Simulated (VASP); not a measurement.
# LiHF2 (R-3m) in VASP: further runs

Runs on LiHF2. Level: LDA. Tasks: single point.

All numbers are computed with VASP 6.6.1; they aren't measurements. Logs are shortened: lines on timing, memory, paths and dates and some standing lists are left out, and cuts for length are marked.

**1. The structure**

Symmetry: R-3m, No. 166, trigonal system. The conventional cell has a = 2.934 Å, b = 2.934 Å, c = 13.100 Å, α = 90.00°, β = 90.00°, γ = 120.00°. Around F (site symmetry 3m) lie 1 H at 1.14 Å. Li (site symmetry -3m) has 6 F at 1.99 Å as nearest neighbours. Around H (site symmetry -3m) lie 2 F at 1.14 Å.

The cell comes from a database or a generator and needn't be the stable form of this composition.

**2. Single point, LDA**

INCAR reads:

```
PREC = Accurate
ENCUT = 520
EDIFF = 1E-6
ISMEAR = 0
SIGMA = 0.05
LREAL = Auto
LASPH = T
NELM = 100
ALGO = Normal
ISIF = 2
LWAVE = F
LCHARG = F
GGA = CA
ADDGRID = F
```

KPOINTS reads:

```
Automatic mesh
0
Gamma
  5 5 5
```

POSCAR reads:

```
LiHF2
1.0
    1.4669835874      0.8469633691      4.3666887241
   -1.4669835874      0.8469633691      4.3666887241
    0.0000000000     -1.6939267382      4.3666887241
F Li H
2 1 1
Direct
    0.5866981200      0.5866981200      0.5866981200
    0.4133018800      0.4133018800      0.4133018800
    0.0000000000      0.0000000000      0.0000000000
    0.5000000000      0.5000000000      0.5000000000
```

Potentials or basis: VASP PAW LDA potentials, release 64 (F, Li_sv, H).

Run with:

```
> cat potpaw_LDA.64/F/POTCAR potpaw_LDA.64/Li_sv/POTCAR potpaw_LDA.64/H/POTCAR > POTCAR
> mpirun -np 1 vasp_std > vasp.out
```

OUTCAR:

```text
PREC = Accurate
   ENCUT = 520
   EDIFF = 1E-6
   ISMEAR = 0
   LREAL = Auto
   LASPH = T
   NELM = 100
   ISIF = 2
   GGA = CA

 Found     19 irreducible k-points:

 Following reciprocal coordinates:
            Coordinates               Weight
  0.000000  0.000000  0.000000      1.000000
  0.200000 -0.000000 -0.000000      6.000000
  0.400000 -0.000000 -0.000000      6.000000
  0.200000  0.200000 -0.000000      6.000000
  0.400000  0.200000 -0.000000     12.000000
 -0.400000  0.200000  0.000000     12.000000
   k-points           NKPTS =     19   k-points in BZ     NKDIM =     19   number of bands    NBANDS=     13
   number of dos      NEDOS =    301   number of ions     NIONS =      4
   total plane-waves  NPLWV =  46656
   dimension x,y,z NGX =    36 NGY =   36 NGZ =   36
   dimension x,y,z NGXF=    72 NGYF=   72 NGZF=   72
   ions per type =               2   1   1
   NGX,Y,Z   is equivalent  to a cutoff of  12.78, 12.78, 12.78 a.u.
   NGXF,Y,Z  is equivalent  to a cutoff of  25.56, 25.56, 25.56 a.u.
 SYSTEM =  unknown system
   PREC   = accura    normal or accurate (medium, high low for compatibility)
   ISTART =      0    job   : 0-new  1-cont  2-samecut
   ICHARG =      2    charge: 1-file 2-atom 10-const
   ISPIN  =      1    spin polarized calculation?
   LNONCOLLINEAR =      F non collinear calculations
   LSORBIT =      F    spin-orbit coupling
   LASPH  =      T    aspherical Exc in radial PAW
   ENCUT  =  520.0 eV  38.22 Ry    6.18 a.u.   8.71  8.71  8.71*2*pi/ulx,y,z
   NELM   =    100;   NELMIN=  2; NELMDL= -5     # of ELM steps
   EDIFF  = 0.1E-05   stopping-criterion for ELM
   LREAL  =      T    real-space projection
   EDIFFG = 0.1E-04   stopping-criterion for IOM
   NSW    =      0    number of steps for IOM
   IBRION =     -1    ionic relax: 0-MD 1-quasi-New 2-CG
   NFREE  =      0    steps in history (QN), initial steepest desc. (CG)
   ISIF   =      2    stress and relaxation
   ISYM   =      2    0-nonsym 1-usesym 2-fastsym
   POTIM  = 0.5000    time-step for ionic-motion
   TEBEG  =    0.0;   TEEND  =   0.0 temperature during run
   PSTRESS=    0.0 pullay stress
   NELECT =      18.0000    total number of electrons
   NUPDOWN=      -1.0000    fix difference up-down
   EMIN   =  10.00;   EMAX   =-10.00  energy-range for DOS
   EFERMI =   0.00;   METHOD = LEGACY
   ISMEAR =     0;   SIGMA  =   0.05  broadening in eV -4-tet -1-fermi 0-gaus
   EFERMI_NEDOS =   21; number of points for ismear=-14 and -15
   IALGO  =     38    algorithm
   IMIX   =      4    mixing-type and parameters
     AMIX     =   0.40;   BMIX     =  1.00
     AMIX_MAG =   1.60;   BMIX_MAG =  1.00
  volume/ion in A,a.u.               =       8.14        54.92
  Fermi-wavevector in a.u.,A,eV,Ry     =   1.343697  2.539218 24.565598  1.805520
  Thomas-Fermi vector in A             =   2.471750
   LORBIT       =      0    0 simple, 1 ext, 2 COOP (PROOUT), +10 PAW based schemes
   GGA     = CA    functional components
   LHFCALC =     F    Hartree Fock is set to
   AEXX    =    0.0000 exact exchange contribution
   IVDW    =     0    specifies the selected vdW correction
   LEPSILON=     F    determine dielectric tensor
   LRPA    =     F    only Hartree local field effects (RPA)
 non-spin polarized calculation
 Gauss-broadening in eV      SIGMA  =   0.05
  energy-cutoff  :      520.00
  volume of cell :       32.55
 maximum number of plane-waves:       892
   NGX = 17   NGY = 17   NGZ = 17

 number of electron      17.9999999 magnetization

 Free energy of the ion-electron system (eV)
  ---------------------------------------------------
  ext. energy  EPLUGINS =         0.00000000
  ---------------------------------------------------
  free energy    TOTEN  =       -19.81059097 eV

  energy without entropy =      -19.81059097  energy(sigma->0) =      -19.81059097

 E-fermi :  -2.6297     XC(G=0):  -9.9789

 val. band max:       -2.9257161667   @ k =   0.4000   0.4000   0.4000
 cond. band min:       5.1362816759   @ k =   0.0000   0.0000   0.0000
 fundamental gap:      8.0619978426
 Fermi energy:        -2.6296910757

 k-point     1 :       0.0000    0.0000    0.0000
  band No.  band energies     occupation
      1     -42.2542      2.00000
      2     -23.6835      2.00000
      3     -22.1491      2.00000
      4      -8.7007      2.00000
      5      -3.3230      2.00000
      6      -3.3230      2.00000
      7      -3.2154      2.00000
      8      -3.1170      2.00000
      9      -3.1170      2.00000
     10       5.1363      0.00000
     11       9.8301      0.00000
     12      13.8991      0.00000
     13      15.5886      0.00000

 k-point     2 :       0.2000   -0.0000   -0.0000
  band No.  band energies     occupation
      1     -42.2418      2.00000
      2     -23.5677      2.00000
      3     -22.0929      2.00000
      4      -8.5202      2.00000
      5      -4.2292      2.00000
      6      -3.6452      2.00000
      7      -3.4640      2.00000
      8      -3.2584      2.00000
      9      -3.2400      2.00000
     10       6.2354      0.00000
     11      11.0077      0.00000
     12      13.3160      0.00000
     13      15.0771      0.00000
[... 33 lines left out ...]
 k-point     5 :       0.4000    0.2000   -0.0000
  band No.  band energies     occupation
      1     -42.2254      2.00000
      2     -23.3565      2.00000
      3     -22.0911      2.00000
      4      -8.0857      2.00000
      5      -5.0241      2.00000
      6      -4.1903      2.00000
      7      -3.9472      2.00000
      8      -3.7280      2.00000
      9      -3.2880      2.00000
     10       8.1432      0.00000
     11      11.4446      0.00000
     12      13.2597      0.00000
     13      13.8525      0.00000

 k-point     6 :      -0.4000    0.2000    0.0000
  band No.  band energies     occupation
      1     -42.2153      2.00000
      2     -23.2719      2.00000
      3     -22.0189      2.00000
      4      -8.0347      2.00000
      5      -5.2947      2.00000
      6      -4.4881      2.00000
      7      -4.1966      2.00000
      8      -3.9029      2.00000
      9      -3.3907      2.00000
     10       9.6505      0.00000
     11      10.9128      0.00000
     12      12.6410      0.00000
     13      13.4859      0.00000

 [... further k-points ...]
[... 5 lines left out ...]
  --------------------------------------------------------------------------------------
  -------------------------------------------------------------------------------------
  Total       -0.5379737     -0.5379737     -0.1703781      0.0000000     -0.0000000     -0.0000000
  in kB      -26.4775773    -26.4775773     -8.3855408      0.0000000     -0.0000000     -0.0000000
  external PRESSURE =     -20.4468985 kB  Pullay stress =       0.0000000 kB

 VOLUME and BASIS-vectors are now :
 -----------------------------------------------------------------------------
  energy-cutoff  :      520.00
  volume of cell :       32.55
      direct lattice vectors                 reciprocal lattice vectors
     1.466983587  0.846963369  4.366688724     0.340835442  0.196781434  0.076335492
    -1.466983587  0.846963369  4.366688724    -0.340835442  0.196781434  0.076335492
     0.000000000 -1.693926738  4.366688724     0.000000000 -0.393562869  0.076335492

 POSITION                                       TOTAL-FORCE (eV/Angst)
 -----------------------------------------------------------------------------------
      0.00000      0.00000      7.68578        -0.000000      0.000000      0.285943
      0.00000      0.00000      5.41428        -0.000000     -0.000000     -0.285943
      0.00000      0.00000      0.00000        -0.000000     -0.000000     -0.000000
      0.00000      0.00000      6.55003         0.000000     -0.000000      0.000000
 -----------------------------------------------------------------------------------
    total drift:                                0.000000     -0.000000      0.000000

  FREE ENERGIE OF THE ION-ELECTRON SYSTEM (eV)
  ---------------------------------------------------
  free  energy   TOTEN  =       -19.8105909709 eV

  energy  without entropy=      -19.8105909709  energy(sigma->0) =      -19.81059097
```

OSZICAR:

```text
N       E                     dE             d eps       ncg     rms          rms(c)
DAV:   1     0.950628631587E+02    0.95063E+02   -0.10214E+04   499   0.138E+03
DAV:   2    -0.163111325568E+02   -0.11137E+03   -0.10710E+03   554   0.301E+02
DAV:   3    -0.207692047159E+02   -0.44581E+01   -0.44429E+01   665   0.626E+01
DAV:   4    -0.209771691801E+02   -0.20796E+00   -0.20788E+00   652   0.132E+01
DAV:   5    -0.209828772590E+02   -0.57081E-02   -0.57075E-02   689   0.173E+00    0.619E+00
DAV:   6    -0.198947386859E+02    0.10881E+01   -0.30256E+00   579   0.169E+01    0.203E+00
DAV:   7    -0.198349524918E+02    0.59786E-01   -0.97510E-02   634   0.323E+00    0.124E+00
DAV:   8    -0.198104986977E+02    0.24454E-01   -0.59391E-02   654   0.282E+00    0.171E-01
DAV:   9    -0.198105997328E+02   -0.10104E-03   -0.52746E-03   569   0.761E-01    0.862E-02
DAV:  10    -0.198105846121E+02    0.15121E-04   -0.29857E-04   629   0.202E-01    0.239E-02
DAV:  11    -0.198105895417E+02   -0.49296E-05   -0.42789E-05   609   0.676E-02    0.106E-02
DAV:  12    -0.198105910004E+02   -0.14587E-05   -0.46552E-06   718   0.189E-02    0.219E-03
DAV:  13    -0.198105909709E+02    0.29467E-07   -0.25456E-07   352   0.614E-03
   1 F= -.19810591E+02 E0= -.19810591E+02  d E =-.565256E-18
```

Wall time 18 s (1 thread of Intel Xeon Platinum 8559C (Emerald Rapids), shared host); peak memory 0.16 GiB.

These settings aren't checked as converged: the numbers below hold their error.

What came out:

- Free energy: -19.8106 eV
- Largest force: 0.286 eV/Å
- Band gap on the k mesh: 8.06 eV, indirect (least direct gap 8.25 eV)

Caveat: the k mesh is coarse (spacing up to 0.50 Å⁻¹), so the values aren't converged; the cutoff is under 1.25 times the usual one of these potentials, so pressure, stress and relaxed cells hold a basis-set (Pulay) error; an odd mesh through Γ misses points on the zone boundary, where band edges often lie.

**3. Single point, LDA**

INCAR is that of step 2.

KPOINTS is that of step 2.

POSCAR reads:

```
LiHF2
1.0
    1.4669835874      0.8469633691      4.3666887241
   -1.4669835874      0.8469633691      4.3666887241
    0.0000000000     -1.6939267382      4.3666887241
F Li H
2 1 1
Direct
    0.6309130000      0.5507340000      0.5933800000
    0.3690190000      0.4288260000      0.4229410000
    0.0096570000      0.0239630000     -0.0406720000
    0.4903450000      0.5022740000      0.5150190000
```

Potentials or basis: VASP PAW LDA potentials, release 64 (F, Li_sv, H).

Run with:

```
> cat potpaw_LDA.64/F/POTCAR potpaw_LDA.64/Li_sv/POTCAR potpaw_LDA.64/H/POTCAR > POTCAR
> mpirun -np 1 vasp_std > vasp.out
```

Run time: 36 s. Hardware: 1 thread of Intel Xeon Platinum 8559C (Emerald Rapids), shared host; peak memory 0.16 GiB.

These settings aren't checked as converged: the numbers below hold their error.

Results:

| Item | Value |
| --- | --- |
| Free energy | -19.6124 eV |
| Largest force | 2.040 eV/Å |
| Band gap on the k mesh | 7.37 eV, indirect (least direct gap 7.49 eV) |

Caveat: the k mesh is coarse (spacing up to 0.50 Å⁻¹), so the values aren't converged; the cutoff is under 1.25 times the usual one of these potentials, so pressure, stress and relaxed cells hold a basis-set (Pulay) error; an odd mesh through Γ misses points on the zone boundary, where band edges often lie.

**4. Single point, LDA**

Changes to INCAR since step 3:

```diff
@@ -2,6 +2,6 @@
 ENCUT = 520
-EDIFF = 1E-6
+EDIFF = 1E-4
 ISMEAR = 0
 SIGMA = 0.05
-LREAL = Auto
+LREAL = F
 LASPH = T
```

KPOINTS is that of step 3.

POSCAR reads:

```
LiHF2
1.0
    1.4669835874      0.8469633691      4.3666887241
   -1.4669835874      0.8469633691      4.3666887241
    0.0000000000     -1.6939267382      4.3666887241
F Li H
2 1 1
Direct
    0.5866981200      0.5866981200      0.5866981200
    0.4133018800      0.4133018800      0.4133018800
    0.0000000000      0.0000000000      0.0000000000
    0.5000000000      0.5000000000      0.5000000000
```

Run with:

```
> cat potpaw_LDA.64/F/POTCAR potpaw_LDA.64/Li_sv/POTCAR potpaw_LDA.64/H/POTCAR > POTCAR
> mpirun -np 1 vasp_std > vasp.out
```

It took 9.6 s on 1 thread of Intel Xeon Platinum 8559C (Emerald Rapids), shared host; peak memory 0.16 GiB.

The run converged, but some of its settings lie outside the range that counts as converged, so its numbers aren't taken as properties of the crystal.

What came out:

```yaml
Free_energy: -19.8096 eV
Largest_force: 0.298 eV/Å
Band_gap_on_the_k_mesh: 8.06 eV, indirect (least direct gap 8.25 eV)
```

Caveat: the k mesh is coarse (spacing up to 0.50 Å⁻¹), so the values aren't converged; the cutoff is under 1.25 times the usual one of these potentials, so pressure, stress and relaxed cells hold a basis-set (Pulay) error; an odd mesh through Γ misses points on the zone boundary, where band edges often lie.

**5. The reference run**

An earlier run on the cell as given: functional PBE; potentials or basis VASP PAW PBE potentials, release 64 (F, Li_sv, H); cutoff 520 eV; k mesh 11 × 11 × 11; occupations fermi-dirac, width 0.05 eV; no spin polarisation.

- Largest force: 0.118 eV/Å
- Band gap on the k mesh: 8.44 eV, indirect (least direct gap 8.64 eV)
